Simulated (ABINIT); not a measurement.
CaF2 (Fluorite) in ABINIT: convergence with k mesh

Input of the first run (k mesh 1 × 1 × 1); the others differ in this setting and in those tied to it:

Contents of run.abi:

```
# Pseudopotentials
pp_dirpath "./"
pseudos "Ca.GGA_PBE-JTH.xml, F.GGA_PBE-JTH.xml"

# Structure
acell 7.2985328152 7.2985328152 7.2985328152
rprim
     0.0000000000     0.7071067812     0.7071067812
     0.7071067812     0.0000000000     0.7071067812
     0.7071067812     0.7071067812     0.0000000000
ntypat 2
znucl 20 9
natom 3
typat 1 2 2
xred
     0.0183600000    -0.0073850000    -0.0106090000
     0.7429940000     0.7543250000     0.7580690000
     0.2524690000     0.2397480000     0.2418440000
chkprim 0
chksymtnons 0
tolsym 1.0e-6

# Plane-wave basis
ecut 23.0
pawecutdg 45.0
pawxcdev 0

# k points
kptopt 1
ngkpt 1 1 1
nshiftk 1
shiftk 0.0 0.0 0.0

# Exchange and correlation
ixc 15

# Bands and occupations
nband 16
occopt 6
tsmear 0.00183747

# SCF cycle
nstep 100
tolvrs 1.0e-9

# Output
iomode 3
prtwf 0
prtden 0
prteig 0
prtebands 0
enunit 2
prtvol 2
```

Potentials or basis: JTH PAW PBE v2.0.

Command:

```sh
$ abinit run.abi > log 2>&1
```

The cell isn't the ideal one: atoms moved at random, drawn with an rms of 0.05 Å.

Hardware: 1 thread of Arm Neoverse V1 (shared host).

Q: The values tried are 1 × 1 × 1, 2 × 2 × 2, 3 × 3 × 3, 4 × 4 × 4, 5 × 5 × 5, 6 × 6 × 6, 8 × 8 × 8, 9 × 9 × 9, loosest first. From which on does the largest force stay within 0.005 eV/Å of the tightest run that finished?

A: From 2 × 2 × 2 on.

```tsv
k mesh	energy less the tightest run (meV/atom)	pressure (GPa)	largest force (eV/Å)	gap on the mesh (eV)	SCF cycles	CPU time (s)	peak memory (GiB)
1 × 1 × 1	16.59	-1.85	0.332	7.505	12	4.9	0.1
2 × 2 × 2	11.62	6.86	0.413	7.587	13	8.2	0.1
3 × 3 × 3	0.22	6.47	0.415	7.748	13	15	0.11
4 × 4 × 4	-0.02	6.47	0.415	7.601	13	30	0.12
5 × 5 × 5	-0.02	6.47	0.415	7.651	12	49	0.14
6 × 6 × 6	0.00	6.47	0.415	7.601	13	88	0.18
8 × 8 × 8	-0.02	6.47	0.415	7.601	14	210	0.29
9 × 9 × 9	0.00	6.47	0.415	7.614	13	280	0.37
```

Against the tightest run, the energy stays within 1 meV/atom from 3 × 3 × 3 on; the pressure stays within 0.1 GPa from 3 × 3 × 3 on. Not settled before the last step: the gap on the mesh (to 0.01 eV). Meshes of other sizes hit other points, so gaps and Fermi surfaces needn't settle smoothly. The tightest run that finished is the yardstick and may itself not be fully converged.

Caveat, for the tightest run too: the PAW data sets were made with another functional, which shifts forces and pressure a little; an odd mesh through Γ misses points on the zone boundary, where band edges often lie.
